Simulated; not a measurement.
Set up this calculation, as the native input.

```
Task                : single point
Functional          : PBE
Potentials or basis : all-electron LAPW, scalar-relativistic
Cutoff              : 203 eV (chosen from the basis error)
Basis error allowed : 0.001 eV/atom
k mesh              : 8 × 8 × 8
Occupations         : gaussian, width 0.023 eV
Spin                : no spin polarisation
```

Crystal: SnSb (Stistaite).

```
CELL_PARAMETERS angstrom
2.15341 1.24327 3.57375
-2.15341 1.24327 3.57375
0.00000 -2.48655 3.57375
ATOMIC_POSITIONS crystal
Sb 0.50000 0.50000 0.50000
Sn 0.00000 0.00000 0.00000
```

The input as run:

input.yaml

```yaml
crystal:
  lattice:
    - [2.1534146819, 1.2432745463, 3.5737473948]
    - [-2.1534146819, 1.2432745463, 3.5737473948]
    - [0.0, -2.4865490925, 3.5737473948]
  atoms:
    - { symbol: Sb, position: [0.5, 0.5, 0.5] }
    - { symbol: Sn, position: [0.0, 0.0, 0.0] }
kpoints:
  mp_grid: { grid: [8, 8, 8] }
scf:
  occupations: { method: gaussian, width: 0.023 }
hamiltonian:
  xc: pbe
  pseudopotentials: { kind: all_electron, lapw: { basis_error: 0.001 } }
output:
  forces: true
  stress: true
  eigenvalues: true
```

Potentials or basis: all-electron LAPW, scalar-relativistic.

The run is started by

```sh
$ dft run input.yaml --threads 1 --pin off --max-ram 3072MiB --backend cpu --events-out ev --progress --plain --runs-dir out
```

Results of the run:

```yaml
Pressure: 1.7 GPa
```

It took 18 s on 1 thread of Arm Neoverse V1 (shared host), peak memory 0.41 GiB.
